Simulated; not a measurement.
Here is an input file for Ta2O5, space group Pmmm. Write the same calculation for the Python package.

```yaml
crystal:
  lattice:
    - [3.677, 0.0, 0.0]
    - [0.0, 3.897, 0.0]
    - [0.0, 0.0, 6.217]
  atoms:
    - { symbol: Ta, position: [0.5, 0.0, 0.5] }
    - { symbol: Ta, position: [0.0, 0.0, 0.0] }
    - { symbol: O, position: [0.0, 0.0, 0.319] }
    - { symbol: O, position: [0.0, 0.0, 0.681] }
    - { symbol: O, position: [0.5, 0.5, 0.5] }
    - { symbol: O, position: [0.5, 0.0, 0.0] }
    - { symbol: O, position: [0.0, 0.5, 0.0] }
basis:
  ecutwfc: 476.1992593048
kpoints:
  mp_grid: { grid: [6, 6, 4], shift: [0.0, 0.0, 0.0] }
  band_path:
    path:
      - [0.0, 0.0, 0.0]
      - [0.5, 0.0, 0.0]
      - [0.5, 0.5, 0.0]
      - [0.0, 0.5, 0.0]
      - [0.0, 0.0, 0.0]
    npoints: 8
hamiltonian:
  xc: pbe
scf:
  n_extra_bands: 6
  occupations: { method: fermi_dirac, width: 0.02 }
output:
  xc_energy_on_converged_density: [pbe, pbesol, revpbe]
  forces: true
```

The program run on that file:
```console
$ dft run input.yaml --threads 1 --pin off --max-ram 3072MiB --backend cpu --events-out ev --progress --plain --runs-dir out
scf.n_extra_bands = 6 over 28 filled bands (N_el = 56.0): the run solves 34 bands
Engine: dft, aarch64-unknown-linux-gnu
Pseudopotentials: kind: paw
Pseudopotential: Ta, paw, valence charge 13, recommended cutoff 420 eV (normal), Ta.paw
Pseudopotential: O, paw, valence charge 6, recommended cutoff 420 eV (normal), O.paw
Functional definition: PBE
  parameter kappa = 0.804
  parameter beta = 0.06672455060314922
  exchange = pbe_x(kappa = kappa, mu = beta*pi^2/3)
  correlation = pbe_c(beta = beta)
Crystal: 7 atoms, lattice volume = 89.085 Å³
Basis set: ecut = 476.1992593048 eV, 2107 PW (Γ), exchange–correlation on 54×60×90 points (8 copies of the dense FFT grid, shifted against one another)
Bands: 34, of which v1, the nominal top of the filled ones, is band 28 counted from 1 (27 counted from 0)
Symmetry: 8 space group operations
Space group: Pmmm (ITA 47), of the structure as read, at distance tolerance 4.5e-5 Å
k-points: 48 of 144
Non-local potential: Ta, projectors of the file, l = 0: 3, l = 1: 2, l = 2: 2, l = 3: 1
Non-local potential: O, projectors of the file, l = 0: 2, l = 1: 2, l = 2: 1
PAW form: soft (Blöchl's): semilocal exchange-correlation on the pseudo side does not see the compensation charge
PAW one-centre angular grid: Ta, 590 points (default); XC on 64 Gauss nodes
PAW one-centre angular grid: O, 110 points (default); XC on 64 Gauss nodes
Initial density: superposition of atomic densities (neutral atoms: chi_scale 0, normalization atom), corrected by the library's trained network
Initial wavefunctions: pseudopotential atomic-orbital guess
Functional: x = pbe(κ = 0.804, μ = 0.2195149727645171), c = pbe(β = 0.06672455060314922)
Listed functional: x = pbe(κ = 0.804, μ = 0.2195149727645171), c = pbe(β = 0.06672455060314922)
Listed functional: x = pbesol(κ = 0.804, μ = 0.12345679012345678), c = pbesol(β = 0.046)
Listed functional: x = revpbe(κ = 1.245, μ = 0.2195149727645171), c = pbe(β = 0.06672455060314922)
SCF iter   1: F=—  HF=-22706.774247 eV  |F-HF|=—  |Δ(HF+E_count)|=         —  Δρ=8.30e-3  dr2=7.27e-2  ethr=1.77e-3  ⟨swp⟩=6.2  Hψ=6831  notcnv=0
preconditioner: auto → Resta (q_TF=auto, 2.525 Å⁻¹)  ε∞=6.6  [insulator: Δε(μ)=0.538 eV  Ē_g=10.506 eV  σ=0.020 eV  W_gap=1.00  n_scr=20 (ndim 8)  ℏωp=24.9 eV  f_vac=0.093  D(μ)=0.00/eV (n_scr^D=0)  ε∞_Penn≈6.6]
SCF iter   2: F=—  HF=-22706.761341 eV  |F-HF|=—  |Δ(HF+E_count)|=   1.29e-2  Δρ=4.07e-3  dr2=1.32e-2  ethr=1.30e-4  ⟨swp⟩=2.1  Hψ=2769  notcnv=0  defer=73
SCF iter   3: F=—  HF=-22706.759790 eV  |F-HF|=—  |Δ(HF+E_count)|=   1.55e-3  Δρ=2.04e-3  dr2=4.72e-3  ethr=2.35e-5  ⟨swp⟩=2.0  Hψ=2462  notcnv=0  defer=73
SCF iter   4: F=—  HF=-22706.759272 eV  |F-HF|=—  |Δ(HF+E_count)|=   5.18e-4  Δρ=4.65e-4  dr2=2.33e-4  ethr=8.42e-6  ⟨swp⟩=2.0  Hψ=2435  notcnv=0  defer=73
SCF iter   5: F=—  HF=-22706.759332 eV  |F-HF|=—  |Δ(HF+E_count)|=   6.01e-5  Δρ=4.20e-4  dr2=1.33e-4  ethr=4.17e-7  ⟨swp⟩=2.0  Hψ=2787  notcnv=0  defer=73
SCF iter   6: F=—  HF=-22706.759315 eV  |F-HF|=—  |Δ(HF+E_count)|=   1.65e-5  Δρ=9.56e-5  dr2=7.35e-6  ethr=2.37e-7  ⟨swp⟩=2.0  Hψ=2435  notcnv=0  defer=73
SCF iter   7: F=—  HF=-22706.759229 eV  |F-HF|=—  |Δ(HF+E_count)|=   8.64e-5  Δρ=6.94e-5  dr2=3.51e-6  ethr=1.31e-8  ⟨swp⟩=2.0  Hψ=2856  notcnv=0  defer=73
SCF iter   8: F=—  HF=-22706.759229 eV  |F-HF|=—  |Δ(HF+E_count)|=   2.18e-7  Δρ=1.77e-5  dr2=2.02e-7  ethr=6.27e-9  ⟨swp⟩=2.0  Hψ=2428  notcnv=0  defer=73
SCF iter   9: F=-22706.759229 eV  HF=-22706.759229 eV  |F-HF|=1.57e-8  |Δ(HF+E_count)|=   2.08e-7  Δρ=4.39e-6  dr2=1.91e-8  ethr=1.79e-10  ⟨swp⟩=9.3  Hψ=6362  notcnv=0
SCF 1 converged in 9 iterations: F = -22706.759229 eV  dr2 = 1.91e-8
  greatest PAW one-centre occupation: 0.999 electrons in one spin orbital (limit 2), on the Ta atom at site 1 (counted from 0), in its partial waves of l = 0
NSCF: frozen V_eff on 33 k-points
SCF converged after 9 iterations
Free energy (F): -22706.759229 eV
Harris-Foulkes:  -22706.759229 eV  (|F-HF|=1.57e-8)
Internal energy: -22706.759186 eV  (E = F + TS)
E sigma→0 (E₀):  -22706.759208 eV
Entropy (-TS):   -0.000043 eV (-0.006 meV/atom)
Fermi energy:    9.374354 eV
--- Per-component energies (eV) ---
  E_band       = -474.395890
  E_kinetic    = 1602.842388
  E_local      = -3739.015646  (includes V_loc(G=0)·N_el)
  E_nonlocal   = 269.227721
  E_hartree    = 1336.603492
  E_xc         = -803.007586
  E_vxc        = -874.848417  (∫ρ·V_xc dr)
  E_paw        = -17584.947981  (= ΣΔE_a)
  E_vpaw       = -405.818750  (= ΣTr[D̂ρ^β])
  E_aug_tail   = 0.007813  (compensation charges beyond the density's cutoff)
  E_ewald      = -3788.469389
  E_smearing   = -0.000043  (= −TS)
  E_closure    = 0.000000  (closes the sum)
  Σ components = -22706.759229   (vs F -22706.759229, Δ=0.00e0)
--- Forces (eV/Å), atoms counted from 1 ---
  atom   1  Ta     0.00000000     0.00000000    -0.00000000
  atom   2  Ta     0.00000000     0.00000000    -0.00000000
  atom   3  O      0.00000000     0.00000000     0.85465386
  atom   4  O     -0.00000000     0.00000000    -0.85465386
  atom   5  O      0.00000000     0.00000000    -0.00000000
  atom   6  O      0.00000000     0.00000000    -0.00000000
  atom   7  O     -0.00000000     0.00000000     0.00000000
  max |Σ_I F_I| component: 1.11e-16 eV/Å
--- E_xc of listed functionals on the converged density (eV per cell; not total energies) ---
  on the closing iteration's output density plus the core of the run's pseudopotentials (for a meta-GGA, its output tau too, plus the cores' where a run under it adds that), as the run's own E_xc is; on PAW an entry holds the one-centre parts besides; self-consistent for pbe alone
  E_xc = -18409.693776  pbe
  E_xc = -18125.113761  pbesol
  E_xc = -18433.833167  revpbe
--- Band table (eV; the first three rows and the last of 48) ---
  k-point 0: bands = ["-60.9279", "-58.2240", "-27.5092", "-27.2129", "-27.1152", "-25.1278", "-25.0472", "-24.7005", "-10.2171", "-9.6228", "-9.4471", "-8.0489", "-7.7210", "1.9267", "3.0188", "5.1642", "5.3329", "5.3717", "5.7324", "6.3238", "6.4171", "6.8191", "6.9996", "7.3202", "7.6720", "8.3488", "8.4297", "8.6190", "9.6122", "10.0314", "10.3881", "11.4707", "11.6757", "12.9544"]
  k-point 1: bands = ["-60.9279", "-58.2240", "-27.5079", "-27.2129", "-27.1151", "-25.1279", "-25.0499", "-24.7005", "-10.0645", "-9.6495", "-9.3908", "-8.3372", "-7.7095", "2.4942", "3.1267", "4.9999", "5.2457", "5.3751", "5.8040", "6.1424", "6.4716", "6.7937", "6.9651", "6.9810", "7.2582", "8.0911", "8.4159", "8.6170", "10.0394", "10.0574", "10.5250", "11.6623", "11.8496", "12.7698"]
  k-point 2: bands = ["-60.9279", "-58.2240", "-27.5066", "-27.2129", "-27.1150", "-25.1280", "-25.0525", "-24.7005", "-9.8458", "-9.7219", "-9.2525", "-8.7161", "-7.7053", "3.2567", "3.3021", "4.8102", "5.1798", "5.3709", "5.8528", "5.8913", "6.0655", "6.5324", "6.7689", "6.9263", "7.2124", "7.9964", "8.4036", "8.6151", "10.0474", "10.5014", "10.6805", "11.6487", "12.2708", "12.5669"]
  k-point 47: bands = ["-60.9257", "-58.2221", "-27.4851", "-27.3094", "-27.2305", "-25.3735", "-25.0292", "-24.8021", "-9.0791", "-8.7013", "-8.1924", "-7.3178", "-6.2863", "1.7390", "1.9640", "2.1023", "3.0166", "3.5791", "3.7594", "4.8415", "4.8685", "4.9375", "5.4486", "5.6185", "6.0371", "6.6882", "8.3342", "9.2581", "10.1704", "12.4125", "12.5840", "13.3963", "14.9057", "15.3799"]
```

The script, `bands_ta2o5.py`:
```python
"""Bands of Ta2O5 along a path through the zone."""

import warnings

import dft as az
import numpy as np


def main() -> None:
    warnings.simplefilter("ignore", az.DeckWarning)

    crystal = (
        az.Lattice.of([3.677, 0.0, 0.0], [0.0, 3.897, 0.0], [0.0, 0.0, 6.217])
        .atom("Ta", [0.5, 0.0, 0.5])
        .atom("Ta", [0.0, 0.0, 0.0])
        .atom("O", [0.0, 0.0, 0.319])
        .atom("O", [0.0, 0.0, 0.681])
        .atom("O", [0.5, 0.5, 0.5])
        .atom("O", [0.5, 0.0, 0.0])
        .atom("O", [0.0, 0.5, 0.0])
    )

    # vertices of the path, as fractions of the reciprocal vectors
    path = [
        ("G", (0.0, 0.0, 0.0)),
        ("X", (0.5, 0.0, 0.0)),
        ("S", (0.5, 0.5, 0.0)),
        ("Y", (0.0, 0.5, 0.0)),
        ("G", (0.0, 0.0, 0.0)),
    ]
    setup = crystal.calculation()
    setup = setup.kpoints(6, 6, 4, center="gamma")
    setup = setup.basis(35 * az.Ry)
    setup = setup.functional(az.Functional.PBE).occupations("fermi_dirac", width=0.02)
    setup = setup.band_structure([point for _, point in path], intervals=8)
    setup = setup.scf(extra_bands=6)
    setup = setup.xc_energy_on_converged_density(["pbe", "pbesol", "revpbe"])
    setup = setup.forces()
    with warnings.catch_warnings(record=True) as caught:
        warnings.simplefilter("always")
        done = setup.run(threads=1)
    print("warnings raised:", sorted(w.category.__name__ for w in caught) or "none")
    summary = done.report

    print("%-22s %14.5f eV" % ("F = E - TS", summary["free_energy_ev"]))
    print("%-22s %14.5f eV" % ("E", summary["internal_energy_ev"]))
    print("%-22s %14.5f eV" % ("Harris-Foulkes", summary["harris_foulkes_ev"]))
    print("%-22s %14.5f eV" % ("Fermi level", summary["fermi_energy_ev"]))

    print("other functionals on this density (not self-consistent, eV)")
    for entry in summary.get("xc_energy_on_converged_density", []):
        print(entry["functional"], {k: round(v, 3) for k, v in entry.items() if isinstance(v, float)})

    # forces, one row an atom
    print("forces (eV/A)")
    for site, force in zip(done.lattice.sites, summary["forces_ev_ang"]):
        print(f"  {site.symbol:2s} {force[0]:9.4f} {force[1]:9.4f} {force[2]:9.4f}")

    bands = done.band_structure()
    fermi = bands.fermi_energy_ev
    print(f"zero of the bands: {fermi:.3f} eV, the Fermi level found on the SCF mesh")
    for spin, channel in enumerate(bands.channels):
        print("channel", spin, "- computed levels within 6 eV of the Fermi level")
        for i, (label, _) in enumerate(path):
            levels = channel.eigenvalues_ev[i * 8] - fermi
            print(f"  {label:3s}", " ".join(f"{e:7.3f}" for e in levels if abs(e) < 6))


if __name__ == "__main__":
    main()
```

`python bands_ta2o5.py` gives:
```text
warnings raised: none
F = E - TS               -22706.75923 eV
E                        -22706.75919 eV
Harris-Foulkes           -22706.75923 eV
Fermi level                   9.37435 eV
other functionals on this density (not self-consistent, eV)
pbe {'e_xc_with_core_ev': -18409.694, 'free_energy_ev': -22706.759}
pbesol {'e_xc_with_core_ev': -18125.114, 'free_energy_ev': -22422.166}
revpbe {'e_xc_with_core_ev': -18433.833, 'free_energy_ev': -22730.902}
forces (eV/A)
  Ta    0.0000    0.0000   -0.0000
  Ta   -0.0000    0.0000   -0.0000
  O     0.0000    0.0000    0.8547
  O    -0.0000    0.0000   -0.8547
  O     0.0000    0.0000   -0.0000
  O     0.0000    0.0000   -0.0000
  O    -0.0000    0.0000    0.0000
zero of the bands: 9.374 eV, the Fermi level found on the SCF mesh
channel 0 - computed levels within 6 eV of the Fermi level
  G    -4.210  -4.041  -4.003  -3.642  -3.051  -2.957  -2.555  -2.375  -2.054  -1.702  -1.026  -0.945  -0.755   0.238   0.657   1.014   2.096   2.301   3.580
  X    -4.263  -4.191  -3.331  -3.207  -3.194  -3.067  -2.584  -2.291  -1.646  -1.324  -1.269   0.095   0.217   2.239   3.201   3.596   5.509
  S    -5.642  -5.607  -4.740  -4.397  -2.437  -2.432  -1.876  -0.967  -0.117   0.264   3.172   3.227   4.113   5.874
  Y    -5.775  -5.681  -4.267  -3.926  -3.680  -3.567  -3.435  -2.696  -2.572  -1.855  -1.494  -0.927   0.475   2.151   3.553   3.589   5.309   5.831
  G    -4.210  -4.041  -4.003  -3.642  -3.051  -2.957  -2.555  -2.375  -2.054  -1.702  -1.026  -0.945  -0.755   0.238   0.657   1.014   2.096   2.301   3.580
```

Caveats:
- Total energies depend on the potentials; only differences at equal settings carry meaning. A total without «per atom» is that of the whole cell that was run.
- No spin polarisation was allowed.
- The computed bands are complete only to about 3.2 eV above the Fermi level.
- An absolute Fermi energy rests on an arbitrary zero of the periodic potential and has no direct meaning.
- The gap on the mesh is very small: such values hang on mesh and functional, which can close or open them.
- In a crystal with a gap the Fermi level's place inside it depends on smearing and mesh.
- The starting cell is as deposited in a crystallographic database; the results hold for this polymorph, which needn't be the stable one.
- Gaps and levels are Kohn-Sham values on a finite set of k-points, without spin-orbit coupling.
- Timing: 16 s on 1 thread of Arm Neoverse V1, on a shared host, peak memory 0.48 GiB.

(Lines on the test bed's own set-up are left out of the output.)
